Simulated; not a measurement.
**H interstitial in GaP**

Computed with DFT PBE, scalar-relativistic, plane waves, PAW. (420 eV cutoff, 2×2×2 k-mesh, Gaussian smearing of 0.01 eV, collinear spin in charge 0 alone)

Host crystal, relaxed:

```
CELL_PARAMETERS angstrom
0.00000 2.75256 2.75256
2.75256 0.00000 2.75256
2.75256 2.75256 0.00000
ATOMIC_POSITIONS crystal
Ga 0.00000 0.00000 0.00000
P 0.25000 0.25000 0.25000
```

Supercell of 32 atoms, rows in host cell vectors: -1 -1 3; -1 -1 -1; 3 -1 -1. Atoms relax at the host's cell, keeping the symmetry that the supercell leaves at the site. The cell is small, so energies carry finite-size errors of tenths of an eV. The host's Kohn–Sham gap is 1.58 eV. Atoms are taken from and returned to the elements' standard states. Charged cells are corrected for image charges with the computed static dielectric tensor (mean 12.9) and aligned with the host's potential at far atoms (alignment terms reach 0.07 eV; the program doubts the alignment in some charges, where it is up to 0.07 eV). No band-filling term is added, and the Fermi level counts from the host's valence band top.

Defect: H interstitial at (0.500, 0.500, 0.500) of the host cell.

Task: What is the formation energy of the neutral defect?

Result: 2.20 eV.

Task: Does the neutral defect carry a moment, and how do its surroundings relax?

Result: It changes the cell's moment by 1.00 μB. The nearest neighbours before are 4 P at 2.38 Å, 6 Ga at 2.75 Å; after relaxation the atoms near the site are 4 P at 2.37 Å, 6 Ga at 2.76 Å; the largest move is 0.02 Å.

Task: Charges +1, 0, -1 were computed. Which is stable where in the gap?

Result: Among the charges computed the stable one is 0 at the valence band top, changing to -1 at 0.93 eV. In charge +1 the extra carrier would gain by moving to a band edge of the host, so it isn't bound in the gap. In charge +1 the cell has partly filled bands: a level of the defect may be part filled, the carrier may sit in the host's bands, or levels may cross between the k points, so transitions that involve it are doubtful. Other sites of the defect weren't tried. Levels between neighbouring charges: (+1/0) -0.06 eV, (0/-1) 0.93 eV.

Timing: 7 of the runs behind this (inputs of 2 to 33 atoms) took 4.1 to 63 s of wall time each (median 28 s), on 1 to 4 threads of Arm Neoverse V1 (where recorded). For example: PBE single point (32 atoms), 10 s on 4 threads; PBE relaxation (3 runs, 33 atoms), 28 to 63 s each on 4 threads. Launch command of the longest: `dft run input.yaml --threads 4 --pin off --max-ram 8192MiB --backend cpu --events-out ev --progress --plain --runs-dir out`. This isn't a like-for-like benchmark. Some machines were shared, and the program was a development build.
